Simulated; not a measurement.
Space group P3m1 (No. 156). a = 3.299 Å, b = 3.299 Å, c = 5.203 Å, α = 90.00°, β = 90.00°, γ = 120.00°
```tsv
atom	site	symmetry	x	y	z
Mg	1b	3m.	0.3333	0.6667	0.4968
Zn	1c	3m.	0.6667	0.3333	0.0038
O	1b	3m.	0.3333	0.6667	0.8824
O	1c	3m.	0.6667	0.3333	0.3890
```

Equation of state of this MgZnO$_{2}$ structure (not necessarily the ground state), with shape and atoms relaxed at each volume where symmetry leaves them free. Computed with DFT PBE, scalar-relativistic, plane waves, PAW.

Cutoff 420 eV; k points 9×9×6 on the computed 4-atom cell (Γ-centred); Gaussian smearing, width 0.02 eV; no spin polarisation.

| V (Å³/atom) | E − E(largest V) (meV/atom) | P (GPa) | gap on mesh (eV) |
| --- | --- | --- | --- |
| 10.788 | 6.93 | 10.76 | 1.40 |
| 11.156 | 4.11 | 13.64 | 1.97 |
| 11.524 | -21.08 | 8.42 | 1.89 |
| 11.892 | -35.05 | 3.88 | 1.81 |
| 12.259 | -39.34 | -0.03 | 1.73 |
| 12.627 | -35.35 | -3.39 | 1.66 |
| 12.995 | -24.21 | -6.26 | 1.59 |
| 13.485 | 0.00 | -9.46 | 1.49 |

Problem. Does one Birch–Murnaghan curve describe these points?

Solution. Not well: the fit leaves 3.64 meV/atom rms, which suggests a change of structure or state along the series.

Wall-clock times with 4 atoms in the input, where recorded: PBE cell relaxation, 28 s; PBE fixed-volume relaxation (7 runs), 24 s to 1.7 min each. They ran on one thread of Arm Neoverse V2. Each time covers all that its run computed. The hosts were shared with other jobs. The program was a development build.
